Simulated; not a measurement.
# Calculated ³³S NMR of the central transition for Li3PS4

Cell: a Materials Project structure (computed, not necessarily an observed phase).

```cif
data_Li3PS4
_symmetry_space_group_name_H-M 'Pnma'
_symmetry_Int_Tables_number 62
_cell_length_a 13.3479
_cell_length_b 7.8625
_cell_length_c 6.1114
_cell_angle_alpha 90.000
_cell_angle_beta 90.000
_cell_angle_gamma 90.000
loop_
_atom_site_label
_atom_site_type_symbol
_atom_site_symmetry_multiplicity
_atom_site_Wyckoff_symbol
_atom_site_fract_x
_atom_site_fract_y
_atom_site_fract_z
Li1 Li 8 d 0.8413 0.5046 0.7036
Li9 Li 4 c 0.5713 0.2500 0.7813
P P 4 c 0.5936 0.7500 0.6929
S17 S 4 c 0.4035 0.2500 0.6427
S18 S 8 d 0.6653 0.9635 0.8009
S27 S 4 c 0.4489 0.7500 0.7982
```

One atom of each set is listed.

Computed with an electronic-structure code: DFT, r2SCAN, plane waves and PAW, scalar-relativistic, 500 eV cutoff, Γ-centred 2×4×5 k-points, Fermi–Dirac smearing 0.02 eV.

³³S has I = 3/2 and Q = -69.40 mb (Pyykkö 2018); at 21.1 T its Larmor frequency is ν₀ = 69.0 MHz. Only the quadrupole interaction is simulated: positions count from each site's isotropic chemical shift, and shift anisotropy, dipolar and J coupling are left out.

Q: Simulate the second-order pattern (static powder, Gaussian broadening 90 kHz) of site S18 (1 P at 2.04 Å, 2 Li at 2.44–2.48 Å; also 1 Li at 2.58 Å).

A: The calculation gives C_Q = -33.4 MHz and η = 0.04, so ν_Q = 16.7 MHz and the centre of gravity lies at -5862 ppm (-405 kHz).

```
offset (kHz)  height
     -1540.7       0
     -1461.5       8
     -1382.3      59
     -1303.0     100
     -1223.8      80
     -1144.6      58
     -1065.4      49
      -986.1      44
      -906.9      40
      -827.7      38
      -748.5      36
      -669.3      34
      -590.0      33
      -510.8      32
      -431.6      32
      -352.4      31
      -273.1      31
      -193.9      31
      -114.7      31
       -35.5      30
        43.7      25
       123.0      25
       202.2      26
       281.4      27
       360.6      30
       439.8      33
       519.1      37
       598.3      46
       677.5      70
       756.7      69
       836.0      10
       915.2       0
```

At S18 V_zz points along its shortest bond, to P (within 1°).

With ν_Q/ν₀ up to 0.24, terms beyond second order are no longer negligible.

The run took 1.8 min of wall time (1.8 min of CPU time) and 2.4 GiB at its peak, on 1 thread of Intel Xeon 6975P-C (Granite Rapids) (x86_64; 2 cores open to the job, memory cap 2.5 GiB, no GPU), a shared host with a load of 0.1 a core.
